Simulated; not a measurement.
# MnPt3 (Pm-3m): convergence with k mesh

Aim: find how far k mesh must go before the results for MnPt3 settle, at r2SCAN. This setting moves, with any that are tied to it; all else stays.

Everything below comes from runs of the program. Logs are shortened: lines on timing, memory, paths and dates and some standing lists are left out, and cuts for length are marked.

**1. Starting point**

The structure is cubic, space group Pm-3m (No. 221). Conventional cell: a = 3.900 Å, b = 3.900 Å, c = 3.900 Å, α = 90.00°, β = 90.00°, γ = 90.00°. Pt (site symmetry 4/mmm) has 8 Pt at 2.76 Å and 4 Mn at 2.76 Å as nearest neighbours. Mn (site symmetry m-3m) is surrounded by 12 Pt at 2.76 Å.

**2. With k mesh 2 × 2 × 2**

File input.yaml:

```yaml
crystal:
  lattice:
    - [3.9, 0.0, 0.0]
    - [0.0, 3.9, 0.0]
    - [0.0, 0.0, 3.9]
  atoms:
    - { symbol: Pt, position: [0.5, 0.5, 0.0] }
    - { symbol: Pt, position: [0.5, 0.0, 0.5] }
    - { symbol: Pt, position: [0.0, 0.5, 0.5] }
    - { symbol: Mn, position: [0.0, 0.0, 0.0], spin: 4.0 }
hamiltonian:
  xc: r2scan
  pseudopotentials: { kind: paw, level: accurate }
magnetization:
  spin_polarized: true
kpoints:
  mp_grid: { grid: [2, 2, 2] }
scf:
  occupations: { method: methfessel_paxton, width: 0.05 }
output:
  forces: true
  stress: true
  eigenvalues: true
```

Potentials or basis: built-in PAW earlier set.

The run is started by

```
> dft run input.yaml --threads 2 --pin off --max-ram 5632MiB --backend cpu --events-out ev --progress --plain --runs-dir out
```

It took 4 s on 2 threads of AMD EPYC 9R45 (Zen 5), shared host; peak memory 0.75 GiB.

Results:

```yaml
Free_energy: -41598.1555 eV
Pressure: -0.7 GPa
Band_gap_on_the_k_mesh: none (metal or under the smearing width)
Net_moment: 4.44 μB per cell
Absolute_moment: 4.72 μB per cell
Site_moments: Pt +0.11; Mn +4.13 μB
```

**3. With k mesh 3 × 3 × 3**

input.yaml, as its differences from that of step 2:

```diff
@@ -16,3 +16,3 @@
 kpoints:
-  mp_grid: { grid: [2, 2, 2] }
+  mp_grid: { grid: [3, 3, 3] }
 scf:
```

Potentials or basis: built-in PAW earlier set.

The run is started by

```
> dft run input.yaml --threads 2 --pin off --max-ram 5632MiB --backend cpu --events-out ev --progress --plain --runs-dir out
```

It took 3 s on 2 threads of AMD EPYC 9R45 (Zen 5), shared host; peak memory 0.73 GiB.

Results:

```
Free energy            : -41598.7061 eV
Pressure               : 0.1 GPa
Band gap on the k mesh : none (metal or under the smearing width)
Net moment             : 4.41 μB per cell
Absolute moment        : 4.86 μB per cell
Site moments           : Pt +0.15; Mn +4.04 μB
```

**4. With k mesh 4 × 4 × 4**

input.yaml, as its differences from that of step 3:

```diff
@@ -16,3 +16,3 @@
 kpoints:
-  mp_grid: { grid: [3, 3, 3] }
+  mp_grid: { grid: [4, 4, 4] }
 scf:
```

The run is started by

```
> dft run input.yaml --threads 2 --pin off --max-ram 5632MiB --backend cpu --events-out ev --progress --plain --runs-dir out
```

Run time: 4.6 s. Hardware: 2 threads of AMD EPYC 9R45 (Zen 5), shared host; peak memory 0.82 GiB.

Results:

```yaml
Free_energy: -41598.3023 eV
Pressure: 2.8 GPa
Band_gap_on_the_k_mesh: none (metal or under the smearing width)
Net_moment: 5.07 μB per cell
Absolute_moment: 5.28 μB per cell
Site_moments: Pt +0.30; Mn +4.15 μB
```

**5. With k mesh 5 × 5 × 5**

input.yaml, as its differences from that of step 4:

```diff
@@ -16,3 +16,3 @@
 kpoints:
-  mp_grid: { grid: [4, 4, 4] }
+  mp_grid: { grid: [5, 5, 5] }
 scf:
```

The run is started by

```
> dft run input.yaml --threads 2 --pin off --max-ram 5632MiB --backend cpu --events-out ev --progress --plain --runs-dir out
```

Run time: 5.3 s. Hardware: 2 threads of AMD EPYC 9R45 (Zen 5), shared host; peak memory 0.83 GiB.

Results:

```yaml
Free_energy: -41598.2379 eV
Pressure: 3.1 GPa
Band_gap_on_the_k_mesh: none (metal or under the smearing width)
Net_moment: 4.90 μB per cell
Absolute_moment: 5.18 μB per cell
Site_moments: Pt +0.27; Mn +4.11 μB
```

**6. With k mesh 6 × 6 × 6**

input.yaml, as its differences from that of step 5:

```diff
@@ -16,3 +16,3 @@
 kpoints:
-  mp_grid: { grid: [5, 5, 5] }
+  mp_grid: { grid: [6, 6, 6] }
 scf:
```

Potentials or basis: built-in PAW earlier set.

The run is started by

```
> dft run input.yaml --threads 2 --pin off --max-ram 5632MiB --backend cpu --events-out ev --progress --plain --runs-dir out
```

Wall time 7.9 s (2 threads of AMD EPYC 9R45 (Zen 5), shared host); peak memory 0.88 GiB.

It converged, with:

```yaml
Free_energy: -41598.2637 eV
Pressure: 2.1 GPa
Band_gap_on_the_k_mesh: none (metal or under the smearing width)
Net_moment: 4.81 μB per cell
Absolute_moment: 5.19 μB per cell
Site_moments: Pt +0.28; Mn +4.05 μB
```

**7. With k mesh 8 × 8 × 8**

input.yaml, as its differences from that of step 6:

```diff
@@ -16,3 +16,3 @@
 kpoints:
-  mp_grid: { grid: [6, 6, 6] }
+  mp_grid: { grid: [8, 8, 8] }
 scf:
```

The run is started by

```
> dft run input.yaml --threads 2 --pin off --max-ram 5632MiB --backend cpu --events-out ev --progress --plain --runs-dir out
```

It took 15 s on 2 threads of AMD EPYC 9R45 (Zen 5), shared host; peak memory 0.97 GiB.

Results (log left out):

```yaml
Free_energy: -41598.2945 eV
Pressure: 1.3 GPa
Band_gap_on_the_k_mesh: none (metal or under the smearing width)
Net_moment: 4.31 μB per cell
Absolute_moment: 4.73 μB per cell
Site_moments: Pt +0.11; Mn +4.04 μB
```

**8. With k mesh 9 × 9 × 9**

input.yaml, as its differences from that of step 7:

```diff
@@ -16,3 +16,3 @@
 kpoints:
-  mp_grid: { grid: [8, 8, 8] }
+  mp_grid: { grid: [9, 9, 9] }
 scf:
```

The run is started by

```
> dft run input.yaml --threads 2 --pin off --max-ram 5632MiB --backend cpu --events-out ev --progress --plain --runs-dir out
```

Wall time 16 s (2 threads of AMD EPYC 9R45 (Zen 5), shared host); peak memory 0.99 GiB.

The run converged. Its results:

| Item | Value |
| --- | --- |
| Free energy | -41598.3060 eV |
| Pressure | 2.0 GPa |
| Band gap on the k mesh | none (metal or under the smearing width) |
| Net moment | 4.64 μB per cell |
| Absolute moment | 4.98 μB per cell |
| Site moments | Pt +0.21; Mn +4.07 μB |

**9. With k mesh 11 × 11 × 11**

input.yaml, as its differences from that of step 8:

```diff
@@ -16,3 +16,3 @@
 kpoints:
-  mp_grid: { grid: [9, 9, 9] }
+  mp_grid: { grid: [11, 11, 11] }
 scf:
```

Potentials or basis: built-in PAW earlier set.

The run is started by

```
> dft run input.yaml --threads 2 --pin off --max-ram 5632MiB --backend cpu --events-out ev --progress --plain --runs-dir out
```

The program printed:

```text
Warning: RAYON_NUM_THREADS=2 ignored (pool sized by the plan → 2); use --threads N
Engine: dft, x86_64-unknown-linux-gnu
Pseudopotentials: kind: paw, level: accurate
Pseudopotential: Pt, paw, valence charge 18, recommended cutoff 900 eV (high), Pt.paw
Pseudopotential: Mn, paw, valence charge 15, recommended cutoff 780 eV (high), Mn.paw
Functional definition: r2SCAN
  parameter k0 = 0.174
  parameter k1 = 0.065
  parameter a1 = 4.9479
  exchange = r2scan_x(k0 = k0, k1 = k1, a1 = a1)
  correlation = r2scan_c
Crystal: 4 atoms, lattice volume = 59.319 Å³
Basis set: ecut = 900 eV, 3743 PW (Γ), exchange–correlation on 160×160×160 points (64 copies of the dense FFT grid, shifted against one another)
Bands: 44, of which v1, the nominal top of the filled ones, is band 35 counted from 1 (34 counted from 0)
Symmetry: 48 space group operations
Space group: Pm-3m (ITA 221), of the structure as read, at distance tolerance 3.9e-5 Å
Magnetic group: BNS 221.92 (UNI 1594), of the structure as read, at distance tolerance 3.9e-5 Å
k-points: 56 of 1331
Non-local potential: Pt, projectors of the file, l = 0: 2, l = 1: 2, l = 2: 2, l = 3: 2
Non-local potential: Mn, projectors of the file, l = 0: 3, l = 1: 3, l = 2: 3, l = 3: 2
PAW form: soft (Blöchl's): semilocal exchange-correlation on the pseudo side does not see the compensation charge
PAW frozen core: Pt, regenerated for the run's functional (the file was generated under x = pbe(κ = 0.804, μ = 0.2195149727645171), c = pbe(β = 0.06672455060314922))
PAW frozen core: Mn, regenerated for the run's functional (the file was generated under x = pbe(κ = 0.804, μ = 0.2195149727645171), c = pbe(β = 0.06672455060314922))
PAW one-centre angular grid: Pt, 590 points (default); XC on 160 Gauss nodes
PAW one-centre angular grid: Mn, 590 points (default); XC on 187 of its mesh's 887 points in the sphere
Initial density: superposition of atomic densities (chi_scale 0.1, normalization cell, long waves kept (reshape's long-wave potential 0.00 eV rms))
Starting moments: Σ|m| = 4 μB on 1 of 4 sites
Initial wavefunctions: pseudopotential atomic-orbital guess
Functional: x = r2scan, c = r2scan; τ floored in thin density (d = 2e-4 eV/Å³)
SCF iter   1: F=—  HF=-41601.009420 eV  |F-HF|=—  |Δ(HF+E_count)|=         —  Δρ=8.96e-2 (↑8.12e-2 ↓8.96e-2)  dr2=2.50e1  dr2_τ=1.01e0  dr2_m=1.40e-1  M=4.280 μB ∫|m|=4.364 μB  β_m=1.00  ethr=3.10e-3  ⟨swp⟩=5.6  Hψ=16372  notcnv=0  defer=7
Mixer restart at iter 1: flushing history
preconditioner: auto → Kerker (q_TF=auto, 2.798 Å⁻¹)  [metal: Δε(μ)=0.011 eV  Ē_g=8.700 eV  σ=0.050 eV  W_gap=0.13  n_scr=26 (ndim 8)  ℏωp=29.3 eV  f_vac=0.000  D(μ)=2.88/eV (n_scr^D=26)]
spin=Collinear: Kerker preconditioning applied to the charge; magnetization (m = ρ↑ − ρ↓) channel mixes plain (no charge-response kernel on spin).
SCF iter   2: F=—  HF=-41599.046832 eV  |F-HF|=—  |Δ(HF+E_count)|=    1.96e0  Δρ=4.32e-2 (↑4.19e-2 ↓4.32e-2)  dr2=7.06e0  dr2_τ=1.77e-1  dr2_m=1.26e-2  M=4.403 μB ∫|m|=4.649 μB  β_m=1.00  ethr=3.10e-3  ⟨swp⟩=2.9  Hψ=10471  notcnv=0  defer=371  κ⁻¹=1.0e0(r=1)
SCF iter   3: F=—  HF=-41598.294599 eV  |F-HF|=—  |Δ(HF+E_count)|=   7.52e-1  Δρ=1.59e-2 (↑1.59e-2 ↓1.57e-2)  dr2=7.20e-1  dr2_τ=1.30e-2  dr2_m=4.16e-3  M=4.597 μB ∫|m|=4.946 μB  β_m=1.00  ethr=3.10e-3  ⟨swp⟩=2.5  Hψ=8423  notcnv=0  defer=358  κ⁻¹=1.1e-1(r=2)
[... 21 lines left out ...]
Magnetization: 4.6216 μB (36.8108 up, 32.1892 down)
Absolute magnetization: 5.0131 μB (∫|ρ↑−ρ↓|, with the PAW one-centre terms)
Spin contamination: 0.2651 ħ² per cell (⟨S²⟩ above its minimum at these occupations)
Per-site moments (μB) at R_I (Å): [(0.21395023591582454, 1.1375580342338585), (0.21395023591582366, 1.1375580342338585), (0.21395023591582496, 1.1375580342338585), (4.050112710520022, 1.1375580342338585)]
Free energy (F): -41598.289346 eV
Harris-Foulkes:  -41598.289346 eV  (|F-HF|=8.51e-9)
Internal energy: -41598.289118 eV  (E = F + TS)
E sigma→0 (E₀):  -41598.289289 eV
Entropy (-TS):   -0.000228 eV (-0.057 meV/atom)
Fermi energy:    21.500002 eV
--- Per-component energies (eV) ---
  E_band       = -685.327315
  E_kinetic    = 2847.739666
  E_local      = -8181.830454  (includes V_loc(G=0)·N_el)
  E_nonlocal   = 2114.555837
  E_hartree    = 2241.745421
  E_xc         = -1195.717994
  E_vxc        = -1340.099337  (∫ρ·V_xc dr)
  E_paw        = -29321.262904  (= ΣΔE_a)
  E_vpaw       = -702.397276  (= ΣTr[D̂ρ^β])
  E_aug_tail   = 0.000053  (compensation charges beyond the density's cutoff)
  E_vtau       = 93.198372  (kinetic-family band-sum trace: ∫τ·v_τ [+ j·A + Jᵃ·Aᵃ] dr)
  E_ewald      = -10102.554636
  E_core_change = -0.964107  (= ΣΔE_core)
  E_smearing   = -0.000228  (= −TS)
  E_closure    = 0.000000  (closes the sum)
  Σ components = -41598.289346   (vs F -41598.289346, Δ=0.00e0)
--- Forces (eV/Å), atoms counted from 1 ---
  atom   1  Pt     0.00000000     0.00000000    -0.00000000
  atom   2  Pt     0.00000000    -0.00000000     0.00000000
  atom   3  Pt     0.00000000    -0.00000000     0.00000000
  atom   4  Mn    -0.00000000    -0.00000000     0.00000000
  max |Σ_I F_I| component: 6.52e-29 eV/Å
--- Stress (GPa, compression-positive) ---
        1.810167      -0.000000      -0.000000
       -0.000000       1.810167       0.000000
        0.000000       0.000000       1.810167
  P = ⅓ Tr σ = 1.8102 GPa (18.102 kbar)
--- Band table (eV; the first three rows and the last of 112) ---
  k-point 0 ↑: bands = ["-79.1091", "-79.0683", "-79.0683", "-63.2073", "-32.8702", "-32.8702", "-32.8702", "-32.6043", "-32.6043", "-32.6043", "-32.5031", "-32.5031", "-32.5031", "-30.6821", "-30.6821", "-30.6821", "11.4950", "14.3169", "14.8386", "14.8386", "15.0481", "15.0481", "15.0481", "17.8500", "17.8500", "17.8500", "19.5010", "19.5010", "20.8618", "20.8618", "20.9332", "20.9332", "20.9332", "21.5277", "22.0364", "22.0364", "22.0364", "23.4558", "23.4558", "23.4558", "30.2739", "30.2739", "32.1180", "33.1417"]
  k-point 1 ↑: bands = ["-79.1083", "-79.0690", "-79.0682", "-63.2073", "-32.8660", "-32.8660", "-32.8631", "-32.6055", "-32.6055", "-32.6046", "-32.5105", "-32.5060", "-32.5060", "-30.6830", "-30.6825", "-30.6825", "11.6073", "14.3892", "14.8756", "14.9252", "15.0896", "15.1142", "15.1142", "17.7874", "17.8973", "17.8973", "19.4429", "19.5203", "20.6565", "20.6565", "20.7516", "20.8281", "20.9302", "21.4300", "21.6134", "21.6134", "22.0367", "22.9066", "24.1007", "24.1007", "30.2144", "30.4962", "32.2927", "33.1985"]
  k-point 2 ↑: bands = ["-79.1062", "-79.0711", "-79.0682", "-63.2073", "-32.8541", "-32.8541", "-32.8423", "-32.6094", "-32.6094", "-32.6055", "-32.5322", "-32.5136", "-32.5136", "-30.6851", "-30.6834", "-30.6834", "11.9372", "14.5930", "14.9753", "15.1752", "15.2107", "15.3115", "15.3115", "17.6096", "18.0383", "18.0383", "19.2772", "19.5748", "19.9208", "19.9208", "20.4396", "20.7104", "20.9227", "21.0743", "21.0743", "21.1703", "21.6863", "22.0374", "25.2410", "25.2410", "30.0512", "30.3560", "33.0121", "33.0121"]
  k-point 55 ↓: bands = ["-78.8965", "-78.8957", "-78.8957", "-57.5148", "-32.7707", "-32.5624", "-32.5617", "-32.5617", "-32.3098", "-32.3098", "-32.2465", "-32.2465", "-32.2458", "-25.0167", "-25.0164", "-25.0164", "14.6366", "14.7258", "14.7258", "14.7951", "17.6575", "17.6575", "17.7426", "18.4833", "18.6551", "18.6551", "19.4382", "19.4382", "20.7789", "20.7789", "20.7979", "21.2213", "21.9284", "22.3014", "22.3014", "24.1383", "24.1383", "24.3689", "24.8031", "24.8031", "28.0882", "28.0882", "28.3888", "30.8702"]
```

Wall time 19 s (2 threads of AMD EPYC 9R45 (Zen 5), shared host); peak memory 1.1 GiB.

What came out:

```yaml
Free_energy: -41598.2893 eV
Pressure: 1.8 GPa
Band_gap_on_the_k_mesh: none (metal or under the smearing width)
Net_moment: 4.62 μB per cell
Absolute_moment: 5.01 μB per cell
Site_moments: Pt +0.21; Mn +4.05 μB
```

**10. Result**

| k mesh | energy less the tightest run, at zero smearing (meV/atom) | pressure (GPa) | absolute moment (μB) | SCF cycles | CPU time (s) | peak memory (GiB) |
| --- | --- | --- | --- | --- | --- | --- |
| 2 × 2 × 2 | 33.68 | -0.70 | 4.72 | 21 | 7.6 | 0.75 |
| 3 × 3 × 3 | -104.07 | 0.14 | 4.86 | 16 | 5.5 | 0.73 |
| 4 × 4 × 4 | -3.25 | 2.85 | 5.28 | 17 | 8.8 | 0.82 |
| 5 × 5 × 5 | 12.79 | 3.08 | 5.18 | 20 | 10 | 0.83 |
| 6 × 6 × 6 | 6.38 | 2.10 | 5.19 | 18 | 15 | 0.88 |
| 8 × 8 × 8 | -1.40 | 1.34 | 4.73 | 19 | 28 | 0.97 |
| 9 × 9 × 9 | -4.14 | 1.99 | 4.98 | 21 | 30 | 0.99 |
| 11 × 11 × 11 | 0.00 | 1.81 | 5.01 | 17 | 36 | 1.1 |

Not settled before the last step: the energy (to 1 meV/atom), the pressure (to 0.1 GPa), the absolute moment (to 0.02 μB). Meshes of other sizes hit other points, so gaps and Fermi surfaces needn't settle smoothly. The tightest run that finished is the yardstick and may itself not be fully converged.

Caveats: the magnetic or orbital state may not be the lowest; the PAW data sets come from PBE, with cores solved anew for the run's functional, which leaves a small shift of forces and pressure.
